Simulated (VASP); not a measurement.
# TiPbO₃: forms and broadenings of the independent-particle spectrum

TiPbO₃, Pm-3m (no. 221), 5 atoms in the cell. PBE, independent-particle dielectric function; PAW potentials Pb_d, Ti_sv, O (PBE set).

## Input

INCAR.step1:
```
SYSTEM = TiPbO3
PREC = Accurate
ENCUT = 460
ISMEAR = 0
SIGMA = 0.02
EDIFF = 1E-8
LASPH = .TRUE.
KPAR = 4
LWAVE = .FALSE.
LCHARG = .FALSE.
LEPSILON = .TRUE.
```

INCAR.step2, as INCAR.step1 but for:
```
- LWAVE = .FALSE.
- LEPSILON = .TRUE.
+ LWAVE = .TRUE.
+ NBANDS = 78
```

INCAR.step3:
```
SYSTEM = TiPbO3
PREC = Accurate
ENCUT = 460
ISMEAR = 0
SIGMA = 0.02
EDIFF = 1E-7
LASPH = .TRUE.
KPAR = 4
LWAVE = .FALSE.
LCHARG = .FALSE.
LOPTICS = .TRUE.
NBANDS = 78
NEDOS = 2000
CSHIFT = 0.1
ALGO = None
NELM = 1
ISTART = 1
```

INCAR.step4, as INCAR.step3 but for:
```
+ LNABLA = .TRUE.
```

INCAR.step5, as INCAR.step4 but for:
```
- LNABLA = .TRUE.
+ LPEAD = .TRUE.
+ IPEAD = 2
```

INCAR.step6, as INCAR.step5 but for:
```
- IPEAD = 2
+ IPEAD = 3
```

INCAR.step7 changes the same tag again: IPEAD = 4.

INCAR.step8, as INCAR.step7 but for:
```
- CSHIFT = 0.1
- LPEAD = .TRUE.
- IPEAD = 4
+ CSHIFT = 0.01
```

INCAR.step9, as INCAR.step8 but for:
```
- CSHIFT = 0.01
+ CSHIFT = 0.2
```

INCAR.step10 changes the same tag again: CSHIFT = 0.03.

INCAR.step11, as INCAR.step10 but for:
```
- ISMEAR = 0
- CSHIFT = 0.03
+ ISMEAR = -5
+ CSHIFT = 0.1
```

INCAR.step12, as INCAR.step11 but for:
```
- ISMEAR = -5
- SIGMA = 0.02
+ ISMEAR = 0
+ SIGMA = 0.2
```

INCAR.step13, as INCAR.step12 but for:
```
- SIGMA = 0.2
+ SIGMA = 0.02
+ OMEGAMAX = 12
```

INCAR.step14, as INCAR.step13 but for:
```
- OMEGAMAX = 12
+ OMEGAMAX = 60
```

KPOINTS:
```
k-points
0
Gamma
  8 8 8
```

POSCAR:
```
TiPbO3
1.0
    3.9690490000      0.0000000000      0.0000000000
    0.0000000000      3.9690490000      0.0000000000
    0.0000000000      0.0000000000      3.9690490000
Pb Ti O
1 1 3
Direct
    0.0000000000      0.0000000000      0.0000000000
    0.5000000000      0.5000000000      0.5000000000
    0.0000000000      0.5000000000      0.5000000000
    0.5000000000      0.5000000000      0.0000000000
    0.5000000000      0.0000000000      0.5000000000
```

Commands (each step's output is kept before the next begins):
```
cat potpaw_PBE.64/Pb_d/POTCAR potpaw_PBE.64/Ti_sv/POTCAR potpaw_PBE.64/O/POTCAR > POTCAR
cp INCAR.step1 INCAR
mpirun -np 4 vasp_std > vasp.out
rm WAVECAR CHG
cp INCAR.step2 INCAR
mpirun -np 4 vasp_std > vasp.out
cp INCAR.step3 INCAR
mpirun -np 4 vasp_std > vasp.out
cp INCAR.step4 INCAR
mpirun -np 4 vasp_std > vasp.out
cp INCAR.step5 INCAR
mpirun -np 4 vasp_std > vasp.out
cp INCAR.step6 INCAR
mpirun -np 4 vasp_std > vasp.out
cp INCAR.step7 INCAR
mpirun -np 4 vasp_std > vasp.out
cp INCAR.step8 INCAR
mpirun -np 4 vasp_std > vasp.out
cp INCAR.step9 INCAR
mpirun -np 4 vasp_std > vasp.out
cp INCAR.step10 INCAR
mpirun -np 4 vasp_std > vasp.out
cp INCAR.step11 INCAR
mpirun -np 4 vasp_std > vasp.out
cp INCAR.step12 INCAR
mpirun -np 4 vasp_std > vasp.out
cp INCAR.step13 INCAR
mpirun -np 4 vasp_std > vasp.out
cp INCAR.step14 INCAR
mpirun -np 4 vasp_std > vasp.out
```

## Result

- Direct gap on the mesh (eV): 1.65
- Gap on the mesh (eV): 1.64
- Bands: 78

One ground state, settings moved in the last step alone:

| Settings | ε at zero frequency | Mean energy of the absorption, weighted by Im ε (eV) | Time (s) |
|---|---|---|---|
| longitudinal form, CSHIFT 0.1 | 8.74 | 7.40 | 5 |
| transversal form (LNABLA) | 7.98 | 7.54 | 5 |
| finite differences (LPEAD), order 2 | 8.68 | 7.43 | 11 |
| finite differences (LPEAD), order 3 | 8.71 | 7.41 | 14 |
| finite differences (LPEAD), order 4 | 8.72 | 7.41 | 18 |
| CSHIFT 0.2 | 8.73 | 7.44 | 5 |
| tetrahedron method | 8.63 | 7.46 | 6 |
| SIGMA 0.2 | 8.75 | 7.40 | 6 |
| OMEGAMAX 12, which cuts the spectrum short | 7.92 | – | 5 |
| OMEGAMAX 60 | 8.74 | 7.40 | 5 |

The mean energy covers the spectrum up to 20 eV.

On the same mesh, density-functional perturbation theory with local fields gives ε = 8.54.

Limits: Spin-orbit coupling is left out, which can matter with atoms this heavy.

VASP 6.6.1 took 487 s on 4 cores (Intel Xeon Platinum 8259CL @ 2.50GHz (Skylake/Cascade Lake)), a shared host.
